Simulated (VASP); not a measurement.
Zr:

```
Zr
1.0
    -1.81000    1.81000    1.81000
     1.81000   -1.81000    1.81000
     1.81000    1.81000   -1.81000
Zr
1
Direct
  0.00000 0.00000 0.00000
```

This isn't the form of Zr at room conditions, which is hcp.

Base run:

* Program: VASP 6.6.1
* Functional: rSCAN
* Potentials or basis: VASP PAW PBE potentials, release 64 (Zr_sv)
* Cutoff: 520 eV
* k mesh: 10 × 10 × 10
* Occupations: fermi-dirac, width 0.05 eV
* Spin: no spin polarisation

Its results: pressure -3.2 GPa.

Task: The run is repeated on the same cell with these changes: functional from rSCAN to r2SCAN; further incar settings from ALGO = Normal; EDIFF = 1e-06 to ALGO = Normal; EDIFF = 1e-07. What comes out?

Result: Pressure -2.7 GPa.

Caveats: the PAW data sets were made with another functional, which shifts forces and pressure a little.

Wall time of the runs: rSCAN band structure, 42 s; r2SCAN band structure, 52 s. They ran on one MPI rank of Intel Xeon 6975P-C (Granite Rapids). This isn't a like-for-like benchmark. The hosts were shared, so the times are rough.
